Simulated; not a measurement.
# 96-atom supercell of wurtzite BN, part 1 of 3

Aim: the perfect cell at several levels of theory (PBEsol, HSE06 and r²SCAN), as the reference that defects and stacks are counted from.

All numbers are computed with an electronic-structure code (PAW, plane waves).

**Experimental background.**

Q: What are the lattice constants?
A: High-resolution electron microscopy of a relaxed epitaxial film on c-plane sapphire gives approximately a = 2.58 Å and c = 4.29 Å [2]. The c value is unusually long, as bulk samples usually give about 4.2 Å. Zero-point motion lengthens both constants by roughly 0.01 Å over a static calculation, but it is present in film and bulk alike and so doesn't explain the excess.

Q: How stiff is it?
A: A Young's modulus of about 860 GPa is quoted from earlier work on a millimetre-size bulk crystal of 98% purity [2]. Nanoindentation of the sapphire-supported film along [0001], to a depth of only 15 nm, gives 339 GPa [2]. The film value lies even below the modulus of sapphire, roughly 400 GPa, so the substrate alone can't explain it; defects in the film may contribute. The bulk value is the better one for comparison with a perfect crystal.

Q: When does hexagonal BN transform?
A: On compression at room temperature, a Raman frequency drops abruptly near 13 GPa, with small hysteresis [1]. The authors believe that the new phase is wurtzite, citing earlier x-ray work and calculations [1]. This onset need not match a computed enthalpy crossing.

Q: How does the Raman mode then shift?
A: It rises by about 3.8 cm⁻¹/GPa above the transition [1].

Sources

[1] "Comparative High Pressure Raman Study of Boron Nitride Nanotubes and Hexagonal Boron Nitride" (2006, arXiv:cond-mat/0603223)
[2] "Chemically stabilized epitaxial wurtzite-BN thin film" (2018, arXiv:1801.09329)

This is context; the session makes no direct comparison.

### Step 1. Starting point

96 atoms (48 B, 48 N); a = 7.623 Å, b = 8.802 Å, c = 8.407 Å, α = 90.00°, β = 90.00°, γ = 90.00°.

Plan of the steps: (2) PBEsol single point at the single k point (¼, ¼, ¼), on 8 threads of Arm Neoverse-V1; (3) HSE06 single point at the single k point (¼, ¼, ¼), on 8 threads of Arm Neoverse-V1; (4) r²SCAN single point at the single k point (¼, ¼, ¼), on 8 threads of Arm Neoverse-V1.

### Step 2. PBEsol single point

The input, in.yaml:

```yaml
crystal:
  lattice:
    - [7.622990, 0.000000, 0.000000]
    - [0.000000, 8.802271, 0.000000]
    - [0.000000, 0.000000, 8.406582]
  atoms:
    - { symbol: B, position: [0.000000, 0.166667, 0.000384] }
    - { symbol: B, position: [0.000000, 0.166667, 0.500384] }
    - { symbol: B, position: [0.333333, 0.166667, 0.000384] }
    - { symbol: B, position: [0.333333, 0.166667, 0.500384] }
    - { symbol: B, position: [0.166667, 0.416667, 0.000384] }
    - { symbol: B, position: [0.166667, 0.416667, 0.500384] }
    - { symbol: B, position: [0.000000, 0.666667, 0.000384] }
    - { symbol: B, position: [0.000000, 0.666667, 0.500384] }
    - { symbol: B, position: [0.666667, 0.166667, 0.000384] }
    - { symbol: B, position: [0.666667, 0.166667, 0.500384] }
    - { symbol: B, position: [0.500000, 0.416667, 0.000384] }
    - { symbol: B, position: [0.500000, 0.416667, 0.500384] }
    - { symbol: B, position: [0.333333, 0.666667, 0.000384] }
    - { symbol: B, position: [0.333333, 0.666667, 0.500384] }
    - { symbol: B, position: [0.166667, 0.916667, 0.000384] }
    - { symbol: B, position: [0.166667, 0.916667, 0.500384] }
    - { symbol: B, position: [0.833333, 0.416667, 0.000384] }
    - { symbol: B, position: [0.833333, 0.416667, 0.500384] }
    - { symbol: B, position: [0.666667, 0.666667, 0.000384] }
    - { symbol: B, position: [0.666667, 0.666667, 0.500384] }
    - { symbol: B, position: [0.500000, 0.916667, 0.000384] }
    - { symbol: B, position: [0.500000, 0.916667, 0.500384] }
    - { symbol: B, position: [0.833333, 0.916667, 0.000384] }
    - { symbol: B, position: [0.833333, 0.916667, 0.500384] }
    - { symbol: B, position: [0.166667, 0.083333, 0.250384] }
    - { symbol: B, position: [0.166667, 0.083333, 0.750384] }
    - { symbol: B, position: [0.000000, 0.333333, 0.250384] }
    - { symbol: B, position: [0.000000, 0.333333, 0.750384] }
    - { symbol: B, position: [0.500000, 0.083333, 0.250384] }
    - { symbol: B, position: [0.500000, 0.083333, 0.750384] }
    - { symbol: B, position: [0.333333, 0.333333, 0.250384] }
    - { symbol: B, position: [0.333333, 0.333333, 0.750384] }
    - { symbol: B, position: [0.166667, 0.583333, 0.250384] }
    - { symbol: B, position: [0.166667, 0.583333, 0.750384] }
    - { symbol: B, position: [0.000000, 0.833333, 0.250384] }
    - { symbol: B, position: [0.000000, 0.833333, 0.750384] }
    - { symbol: B, position: [0.833333, 0.083333, 0.250384] }
    - { symbol: B, position: [0.833333, 0.083333, 0.750384] }
    - { symbol: B, position: [0.666667, 0.333333, 0.250384] }
    - { symbol: B, position: [0.666667, 0.333333, 0.750384] }
    - { symbol: B, position: [0.500000, 0.583333, 0.250384] }
    - { symbol: B, position: [0.500000, 0.583333, 0.750384] }
    - { symbol: B, position: [0.333333, 0.833333, 0.250384] }
    - { symbol: B, position: [0.333333, 0.833333, 0.750384] }
    - { symbol: B, position: [0.833333, 0.583333, 0.250384] }
    - { symbol: B, position: [0.833333, 0.583333, 0.750384] }
    - { symbol: B, position: [0.666667, 0.833333, 0.250384] }
    - { symbol: B, position: [0.666667, 0.833333, 0.750384] }
    - { symbol: N, position: [0.000000, 0.166667, 0.187616] }
    - { symbol: N, position: [0.000000, 0.166667, 0.687616] }
    - { symbol: N, position: [0.333333, 0.166667, 0.187616] }
    - { symbol: N, position: [0.333333, 0.166667, 0.687616] }
    - { symbol: N, position: [0.166667, 0.416667, 0.187616] }
    - { symbol: N, position: [0.166667, 0.416667, 0.687616] }
    - { symbol: N, position: [0.000000, 0.666667, 0.187616] }
    - { symbol: N, position: [0.000000, 0.666667, 0.687616] }
    - { symbol: N, position: [0.666667, 0.166667, 0.187616] }
    - { symbol: N, position: [0.666667, 0.166667, 0.687616] }
    - { symbol: N, position: [0.500000, 0.416667, 0.187616] }
    - { symbol: N, position: [0.500000, 0.416667, 0.687616] }
    - { symbol: N, position: [0.333333, 0.666667, 0.187616] }
    - { symbol: N, position: [0.333333, 0.666667, 0.687616] }
    - { symbol: N, position: [0.166667, 0.916667, 0.187616] }
    - { symbol: N, position: [0.166667, 0.916667, 0.687616] }
    - { symbol: N, position: [0.833333, 0.416667, 0.187616] }
    - { symbol: N, position: [0.833333, 0.416667, 0.687616] }
    - { symbol: N, position: [0.666667, 0.666667, 0.187616] }
    - { symbol: N, position: [0.666667, 0.666667, 0.687616] }
    - { symbol: N, position: [0.500000, 0.916667, 0.187616] }
    - { symbol: N, position: [0.500000, 0.916667, 0.687616] }
    - { symbol: N, position: [0.833333, 0.916667, 0.187616] }
    - { symbol: N, position: [0.833333, 0.916667, 0.687616] }
    - { symbol: N, position: [0.166667, 0.083333, 0.437616] }
    - { symbol: N, position: [0.166667, 0.083333, 0.937616] }
    - { symbol: N, position: [0.000000, 0.333333, 0.437616] }
    - { symbol: N, position: [0.000000, 0.333333, 0.937616] }
    - { symbol: N, position: [0.500000, 0.083333, 0.437616] }
    - { symbol: N, position: [0.500000, 0.083333, 0.937616] }
    - { symbol: N, position: [0.333333, 0.333333, 0.437616] }
    - { symbol: N, position: [0.333333, 0.333333, 0.937616] }
    - { symbol: N, position: [0.166667, 0.583333, 0.437616] }
    - { symbol: N, position: [0.166667, 0.583333, 0.937616] }
    - { symbol: N, position: [0.000000, 0.833333, 0.437616] }
    - { symbol: N, position: [0.000000, 0.833333, 0.937616] }
    - { symbol: N, position: [0.833333, 0.083333, 0.437616] }
    - { symbol: N, position: [0.833333, 0.083333, 0.937616] }
    - { symbol: N, position: [0.666667, 0.333333, 0.437616] }
    - { symbol: N, position: [0.666667, 0.333333, 0.937616] }
    - { symbol: N, position: [0.500000, 0.583333, 0.437616] }
    - { symbol: N, position: [0.500000, 0.583333, 0.937616] }
    - { symbol: N, position: [0.333333, 0.833333, 0.437616] }
    - { symbol: N, position: [0.333333, 0.833333, 0.937616] }
    - { symbol: N, position: [0.833333, 0.583333, 0.437616] }
    - { symbol: N, position: [0.833333, 0.583333, 0.937616] }
    - { symbol: N, position: [0.666667, 0.833333, 0.437616] }
    - { symbol: N, position: [0.666667, 0.833333, 0.937616] }
  symmetry: { detect: false }
kpoints:
  mp_grid: { grid: [1, 1, 1], shift: [0.25, 0.25, 0.25] }
hamiltonian:
  xc: pbesol
scf:
  occupations: { method: fermi_dirac, width: 0.01 }
output:
  forces: true
  eigenvalues: true
  stress: true
  populations: true
  eigenstates: { kpoints: [[0.25, 0.25, 0.25]], e_range: [-6.0, 6.0], localisation: true }
```

Run with:

```sh
$ dft run in.yaml --threads 8 --pin off --max-ram 17100MiB --runs-dir r --events-out ev --progress --plain
```

What it wrote:

```text
Pseudopotentials: kind: paw
Functional definition: PBEsol
  exchange = pbesol_x
  correlation = pbesol_c
Crystal: 96 atoms, lattice volume = 564.078 Å³
Basis set: ecut = 420 eV, 11009 PW (Γ), exchange–correlation on 108×120×120 points (8 copies of the dense FFT grid, shifted against one another)
Bands: 288, of which v1, the nominal top of the filled ones, is band 192 counted from 1 (191 counted from 0)
Symmetry: 1 space group operations
k-points: 1
Non-local potential: B, projectors of the file, l = 0: 2, l = 1: 2, l = 2: 1
Non-local potential: N, projectors of the file, l = 0: 2, l = 1: 2, l = 2: 1
PAW form: soft (Blöchl's): semilocal exchange-correlation on the pseudo side does not see the compensation charge
PAW frozen core: B, regenerated for the run's functional, and the local potential with it (the file was generated under x = pbe(κ = 0.804, μ = 0.2195149727645171), c = pbe(β = 0.06672455060314922))
PAW frozen core: N, regenerated for the run's functional, and the local potential with it (the file was generated under x = pbe(κ = 0.804, μ = 0.2195149727645171), c = pbe(β = 0.06672455060314922))
PAW one-centre angular grid: B, 110 points (default); XC on 64 Gauss nodes
PAW one-centre angular grid: N, 110 points (default); XC on 64 Gauss nodes
Initial density: superposition of atomic densities (neutral atoms: chi_scale 0, normalization atom), corrected by the library's trained network
Initial wavefunctions: pseudopotential atomic-orbital guess
Functional: x = pbesol(κ = 0.804, μ = 0.12345679012345678), c = pbesol(β = 0.046)
SCF iter   1: F=—  HF=-25622.755168 eV  |F-HF|=—  |Δ(HF+E_count)|=         —  Δρ=1.17e-2  dr2=5.95e-1  ethr=1.77e-3  ⟨swp⟩=6.0  Hψ=1252  notcnv=0  defer=23
preconditioner: auto → Resta (q_TF=auto, 2.559 Å⁻¹)  ε∞=4.1  [insulator: Δε(μ)=6.117 eV  Ē_g=17.506 eV  σ=0.010 eV  W_gap=1.00  n_scr=154 (ndim 8)  ℏωp=30.6 eV  f_vac=0.000  D(μ)=0.00/eV (n_scr^D=0)  ε∞_Penn≈4.1]
SCF iter   2: F=—  HF=-25622.568190 eV  |F-HF|=—  |Δ(HF+E_count)|=   1.87e-1  Δρ=2.64e-3  dr2=3.09e-2  ethr=1.55e-4  ⟨swp⟩=2.0  Hψ=482  notcnv=0  defer=90
SCF iter   3: F=—  HF=-25622.561154 eV  |F-HF|=—  |Δ(HF+E_count)|=   7.04e-3  Δρ=1.14e-3  dr2=5.78e-3  ethr=8.05e-6  ⟨swp⟩=3.0  Hψ=396  notcnv=0  defer=90
SCF iter   4: F=—  HF=-25622.559766 eV  |F-HF|=—  |Δ(HF+E_count)|=   1.39e-3  Δρ=9.19e-5  dr2=2.48e-5  ethr=1.51e-6  ⟨swp⟩=2.0  Hψ=344  notcnv=0  defer=90
SCF iter   5: F=—  HF=-25622.560418 eV  |F-HF|=—  |Δ(HF+E_count)|=   6.52e-4  Δρ=1.74e-5  dr2=9.10e-7  ethr=6.45e-9  ⟨swp⟩=2.0  Hψ=349  notcnv=0  defer=90
SCF iter   6: F=—  HF=-25622.560419 eV  |F-HF|=—  |Δ(HF+E_count)|=   8.41e-7  Δρ=5.70e-6  dr2=1.44e-7  ethr=2.60e-11  ⟨swp⟩=16.0  Hψ=1713  notcnv=0
SCF iter   7: F=-25622.560419 eV  HF=-25622.560419 eV  |F-HF|=4.05e-9  |Δ(HF+E_count)|=   2.39e-8  Δρ=1.51e-6  dr2=9.24e-9  ethr=2.60e-11  ⟨swp⟩=4.0  Hψ=741  notcnv=0
SCF 1 converged in 7 iterations: F = -25622.560419 eV  dr2 = 9.24e-9
NSCF: frozen V_eff on 1 k-points
SCF converged after 7 iterations
Free energy (F): -25622.560419 eV
Harris-Foulkes:  -25622.560419 eV  (|F-HF|=4.05e-9)
Internal energy: -25622.560419 eV  (E = F + TS)
E sigma→0 (E₀):  -25622.560419 eV
Fermi energy:    14.155802 eV
--- Per-component energies (eV) ---
  E_band       = 1265.630557
  E_kinetic    = 8896.579057
  E_local      = -8390.927437  (includes V_loc(G=0)·N_el)
  E_nonlocal   = 2725.195314
  E_hartree    = 2339.450981
  E_xc         = -4453.345994
  E_vxc        = -5559.792909  (∫ρ·V_xc dr)
  E_paw        = -9531.534062  (= ΣΔE_a)
  E_vpaw       = -1084.329386  (= ΣTr[D̂ρ^β])
  E_aug_tail   = 0.004766  (compensation charges beyond the density's cutoff)
  E_ewald      = -17210.037912
  E_core_change = 2.054868  (= ΣΔE_core)
  E_smearing   = -0.000000  (= −TS)
  E_closure    = -0.000000  (closes the sum)
  Σ components = -25622.560419   (vs F -25622.560419, Δ=0.00e0)
--- Forces (eV/Å), atoms counted from 1 ---
  atom   1  B      0.01110716     0.00159403     0.00232205
  atom   2  B      0.01110969     0.00159262     0.00232202
  atom   3  B      0.01118361     0.00160713     0.00233037
  atom   4  B      0.01118380     0.00160802     0.00232760
  atom   5  B      0.01102133     0.00160918     0.00233156
  atom   6  B      0.01102419     0.00161192     0.00232573
  atom   7  B      0.01110377     0.00159787     0.00232244
  atom   8  B      0.01110694     0.00159291     0.00232049
  atom   9  B      0.01101921     0.00161415     0.00233178
  atom  10  B      0.01101642     0.00161028     0.00233162
  atom  11  B      0.01110704     0.00159003     0.00232006
  atom  12  B      0.01110166     0.00159779     0.00231917
  atom  13  B      0.01118374     0.00161000     0.00233077
  atom  14  B      0.01118651     0.00159966     0.00232501
  atom  15  B      0.01101860     0.00160776     0.00232942
  atom  16  B      0.01101716     0.00161333     0.00233094
  atom  17  B      0.01118147     0.00160630     0.00232768
  atom  18  B      0.01118394     0.00160878     0.00232814
  atom  19  B      0.01102243     0.00161095     0.00233247
  atom  20  B      0.01101654     0.00160462     0.00232907
  atom  21  B      0.01110386     0.00159223     0.00231692
  atom  22  B      0.01110554     0.00159810     0.00232710
  atom  23  B      0.01118733     0.00160278     0.00232723
  atom  24  B      0.01118722     0.00160430     0.00232922
  atom  25  B     -0.00838041    -0.00159753     0.00184944
  atom  26  B     -0.00838083    -0.00159614     0.00184686
  atom  27  B     -0.00829493    -0.00158409     0.00183503
  atom  28  B     -0.00829629    -0.00158610     0.00183632
  atom  29  B     -0.00829636    -0.00157819     0.00183871
  atom  30  B     -0.00829724    -0.00158745     0.00183252
  atom  31  B     -0.00821546    -0.00159646     0.00184854
  atom  32  B     -0.00821083    -0.00159588     0.00184486
  atom  33  B     -0.00838278    -0.00159526     0.00184889
  atom  34  B     -0.00838368    -0.00159541     0.00184767
  atom  35  B     -0.00829398    -0.00158605     0.00183540
  atom  36  B     -0.00829409    -0.00158541     0.00184041
  atom  37  B     -0.00821539    -0.00159311     0.00184308
  atom  38  B     -0.00821404    -0.00159297     0.00184361
  atom  39  B     -0.00838160    -0.00159866     0.00184743
  atom  40  B     -0.00838487    -0.00159623     0.00184961
  atom  41  B     -0.00829525    -0.00158159     0.00184105
  atom  42  B     -0.00829469    -0.00158714     0.00183400
  atom  43  B     -0.00821941    -0.00159735     0.00184287
  atom  44  B     -0.00821076    -0.00159025     0.00184518
  atom  45  B     -0.00821409    -0.00159156     0.00184484
  atom  46  B     -0.00821380    -0.00159301     0.00184622
  atom  47  B     -0.00837868    -0.00160146     0.00184676
  atom  48  B     -0.00838709    -0.00159537     0.00184682
  atom  49  N      0.00865674     0.00180562    -0.00173655
  atom  50  N      0.00865712     0.00180553    -0.00173608
  atom  51  N      0.00876137     0.00184366    -0.00175034
  atom  52  N      0.00876152     0.00184241    -0.00175322
  atom  53  N      0.00855148     0.00184216    -0.00175118
  atom  54  N      0.00855292     0.00184282    -0.00175281
  atom  55  N      0.00865689     0.00180666    -0.00173563
  atom  56  N      0.00865794     0.00180477    -0.00173436
  atom  57  N      0.00855248     0.00184460    -0.00175210
  atom  58  N      0.00855181     0.00184219    -0.00175302
  atom  59  N      0.00865753     0.00180368    -0.00173434
  atom  60  N      0.00865658     0.00180503    -0.00173572
  atom  61  N      0.00875927     0.00184546    -0.00175103
  atom  62  N      0.00876178     0.00184190    -0.00175311
  atom  63  N      0.00855271     0.00183988    -0.00175222
  atom  64  N      0.00855366     0.00184447    -0.00175158
  atom  65  N      0.00876134     0.00184292    -0.00175287
  atom  66  N      0.00876085     0.00184336    -0.00175154
  atom  67  N      0.00855435     0.00184463    -0.00175160
  atom  68  N      0.00855094     0.00184151    -0.00175273
  atom  69  N      0.00865599     0.00180376    -0.00173682
  atom  70  N      0.00865618     0.00180615    -0.00173573
  atom  71  N      0.00876161     0.00184131    -0.00175340
  atom  72  N      0.00876052     0.00184440    -0.00175221
  atom  73  N     -0.01156779    -0.00185429    -0.00242194
  atom  74  N     -0.01156777    -0.00185447    -0.00242171
  atom  75  N     -0.01146081    -0.00181667    -0.00240771
  atom  76  N     -0.01146223    -0.00181795    -0.00240547
  atom  77  N     -0.01146272    -0.00181489    -0.00240473
  atom  78  N     -0.01146355    -0.00181729    -0.00240666
  atom  79  N     -0.01135949    -0.00185239    -0.00242382
  atom  80  N     -0.01135784    -0.00185524    -0.00242142
  atom  81  N     -0.01156502    -0.00185693    -0.00242449
  atom  82  N     -0.01156720    -0.00185369    -0.00242090
  atom  83  N     -0.01146246    -0.00181604    -0.00240660
  atom  84  N     -0.01146310    -0.00181746    -0.00240537
  atom  85  N     -0.01135782    -0.00185520    -0.00242251
  atom  86  N     -0.01135710    -0.00185402    -0.00242241
  atom  87  N     -0.01156789    -0.00185465    -0.00242330
  atom  88  N     -0.01156816    -0.00185494    -0.00242181
  atom  89  N     -0.01146417    -0.00181828    -0.00240690
  atom  90  N     -0.01146164    -0.00181715    -0.00240531
  atom  91  N     -0.01135945    -0.00185423    -0.00242273
  atom  92  N     -0.01135776    -0.00185427    -0.00242261
  atom  93  N     -0.01135914    -0.00185615    -0.00242375
  atom  94  N     -0.01135946    -0.00185299    -0.00242121
  atom  95  N     -0.01156645    -0.00185559    -0.00242202
  atom  96  N     -0.01156728    -0.00185595    -0.00242285
  max |Σ_I F_I| component: 1.47e-4 eV/Å
--- Stress (GPa, compression-positive) ---
       -0.064685       0.314616       0.052847
        0.314616       0.024504      -0.031439
        0.052847      -0.031439       0.023023
  P = ⅓ Tr σ = -0.0057 GPa (-0.057 kbar)
--- Band table (eV) ---
  k-point 0: bands = [... 180 lower levels ..., "9.3508", "9.4500", "9.6502", "9.8833", "9.8865", "10.0810", "10.0982", "10.2045", "10.2610", "10.3217", "10.7085", "11.0500", "17.2660", "17.2717", "17.8247", "18.0872", "18.1351", "18.2571", "18.4545", "18.4732", "18.5358", "18.6177", "18.6772", "18.6825", ... 84 higher levels ...]
--- Löwdin populations: 96 sites ---
  site symbol       q [e]
     0      B      2.6966
     1      B      2.6966
     2      B      2.6966
     3      B      2.6966
     4      B      2.6966
     5      B      2.6966
     6      B      2.6966
     7      B      2.6966
     8      B      2.6966
     9      B      2.6966
    10      B      2.6966
    11      B      2.6966
    12      B      2.6966
    13      B      2.6966
    14      B      2.6966
    15      B      2.6966
    16      B      2.6966
    17      B      2.6966
    18      B      2.6966
    19      B      2.6966
    20      B      2.6966
    21      B      2.6966
    22      B      2.6966
    23      B      2.6966
    24      B      2.6966
    25      B      2.6966
    26      B      2.6966
    27      B      2.6966
    28      B      2.6966
    29      B      2.6966
    30      B      2.6966
    31      B      2.6966
    32      B      2.6966
    33      B      2.6966
    34      B      2.6966
    35      B      2.6966
    36      B      2.6966
    37      B      2.6966
    38      B      2.6966
    39      B      2.6966
    40      B      2.6966
    41      B      2.6966
    42      B      2.6966
    43      B      2.6966
    44      B      2.6966
    45      B      2.6966
    46      B      2.6966
    47      B      2.6966
    48      N      5.2755
    49      N      5.2755
    50      N      5.2755
    51      N      5.2755
    52      N      5.2755
    53      N      5.2755
    54      N      5.2755
    55      N      5.2755
    56      N      5.2755
    57      N      5.2755
    58      N      5.2755
    59      N      5.2755
    60      N      5.2755
    61      N      5.2755
    62      N      5.2755
    63      N      5.2755
    64      N      5.2755
    65      N      5.2755
    66      N      5.2755
    67      N      5.2755
    68      N      5.2755
    69      N      5.2755
    70      N      5.2755
    71      N      5.2755
    72      N      5.2755
    73      N      5.2755
    74      N      5.2755
    75      N      5.2755
    76      N      5.2755
    77      N      5.2755
    78      N      5.2755
    79      N      5.2755
    80      N      5.2755
    81      N      5.2755
    82      N      5.2755
    83      N      5.2755
    84      N      5.2755
    85      N      5.2755
    86      N      5.2755
    87      N      5.2755
    88      N      5.2755
    89      N      5.2755
    90      N      5.2755
    91      N      5.2755
    92      N      5.2755
    93      N      5.2755
    94      N      5.2755
    95      N      5.2755
  spilling = 0.003485 (of n_electrons = 384.000000)
```

It took 16 s on 8 threads of Arm Neoverse-V1, shared host; peak memory 1.6 GiB.

Spacing of the frontier levels at the single k point (¼, ¼, ¼): 6.22 eV (11.050 to 17.266 eV).

The states next to the gap (eigenstates.tsv), from the top filled level:

| level (eV) | spin | filling | atoms sharing it | main element | its share | largest atom |
| --- | --- | --- | --- | --- | --- | --- |
| -0.34 | both | 2.00 | 73.2 | N | 0.78 | – |
| 0.00 | both | 2.00 | 71.5 | N | 0.79 | – |
| 6.22 | both | 0.00 | 94.8 | B | 0.56 | – |
| 6.22 | both | 0.00 | 95.0 | B | 0.55 | – |
| 6.77 | both | 0.00 | 81.9 | B | 0.58 | – |

(Continued in part 2 of 3.)
